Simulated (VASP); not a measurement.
Here is a VASP 6.6.1 calculation.

The input INCAR:

```
PREC = Accurate
ENCUT = 520
EDIFF = 1E-6
ISMEAR = -1
SIGMA = 0.05
LREAL = False
LASPH = True
NELM = 100
ALGO = Normal
ISIF = 2
LWAVE = False
LCHARG = False
METAGGA = TPSS
LMIXTAU = True
NBANDS = 16
```

File KPOINTS:

```
regular mesh
0
Gamma
  7 7 4
```

File POSCAR:

```
MgTe
1.0
    4.5200000000      0.0000000000      0.0000000000
   -2.2600000000      3.9144348251      0.0000000000
    0.0000000000      0.0000000000      7.3300000000
Te Mg
2 2
Direct
    0.6666666667      0.3333333333      0.8850000000
    0.3333333333      0.6666666667      0.3850000000
    0.6666666667      0.3333333333      0.5000000000
    0.3333333333      0.6666666667      0.0000000000
```

File KPOINTS_OPT:

```
path GMKGALHA,LM,KH
20
line-mode
reciprocal
 0.0000000000  0.0000000000  0.0000000000  G
 0.5000000000  0.0000000000  0.0000000000  M

 0.5000000000  0.0000000000  0.0000000000  M
 0.3333333333  0.3333333333  0.0000000000  K

 0.3333333333  0.3333333333  0.0000000000  K
 0.0000000000  0.0000000000  0.0000000000  G

 0.0000000000  0.0000000000  0.0000000000  G
 0.0000000000  0.0000000000  0.5000000000  A

 0.0000000000  0.0000000000  0.5000000000  A
 0.5000000000  0.0000000000  0.5000000000  L

 0.5000000000  0.0000000000  0.5000000000  L
 0.3333333333  0.3333333333  0.5000000000  H

 0.3333333333  0.3333333333  0.5000000000  H
 0.0000000000  0.0000000000  0.5000000000  A

 0.5000000000  0.0000000000  0.5000000000  L
 0.5000000000  0.0000000000  0.0000000000  M

 0.3333333333  0.3333333333  0.0000000000  K
 0.3333333333  0.3333333333  0.5000000000  H
```

Potentials or basis: VASP PAW PBE potentials, release 64 (Te, Mg).

Launch:

```sh
$ cat potpaw_PBE.64/Te/POTCAR potpaw_PBE.64/Mg/POTCAR > POTCAR
$ mpirun -np 1 vasp_std > vasp.out
```

Problem. Estimate the largest force.

Solution. 0.230 eV/Å.

Problem. Estimate the band gap on the k mesh.

Solution. 2.88 eV, direct.

Problem. Predict the band gap along the path.

Solution. 2.88 eV, direct.

Stress tensor (GPa, compression positive):
```
2.85 0.00 0.00
0.00 2.85 0.00
0.00 0.00 1.35
```

Caveat: the PAW data sets were made with another functional, which shifts forces and pressure a little; spin-orbit coupling is left out, which moves the levels of the heavy elements. TPSS opens gaps a little over a GGA but as a rule still falls short of measured ones.

The TPSS band structure behind this (4 atoms in its input) took 6.1 min (wall time) on one MPI rank of Intel Xeon 6975P-C (Granite Rapids). The host was shared with other jobs.
